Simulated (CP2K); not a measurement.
The system is SiO2.

```
CELL_PARAMETERS angstrom
4.23317 0.00000 0.00000
0.00000 4.23317 0.00000
0.00000 0.00000 2.69349
ATOMIC_POSITIONS crystal
Si 0.00000 0.00000 0.00000
Si 0.50000 0.50000 0.50000
O 0.80684 0.19316 0.50000
O 0.30684 0.30684 0.00000
O 0.19316 0.80684 0.50000
O 0.69316 0.69316 0.00000
```

The cell comes from a database or a generator and needn't be the stable form of this composition.

Program: CP2K 2026.2. Alike in all runs: task band structure; potentials or basis POTENTIAL_UZH Si GTH-PBE-q4, O GTH-PBE-q6; DZVP-MOLOPT-PBE-GTH basis; no spin polarisation; cell as given; k mesh 6 × 6 × 10; smearing fermi-dirac 0.05 eV.

Order these runs on this cell by their band gap on the k mesh, lowest first.
A. level BLYP
B. level LDA
C. level TPSS

B (4.87 eV), A (5.15 eV), C (5.30 eV).

Caveats: the basis of atomic orbitals isn't converged, which shifts pressures, moduli and gaps.

Runs at the PBE level aren't shown here.

Wall-clock times with 6 atoms in the input: LDA band structure, 44 s; BLYP band structure, 67 s; TPSS band structure, 1.7 min. They ran on one thread of Arm Neoverse V1. The times give a sense of scale, and aren't a controlled comparison. The hosts were shared, so the times are rough.
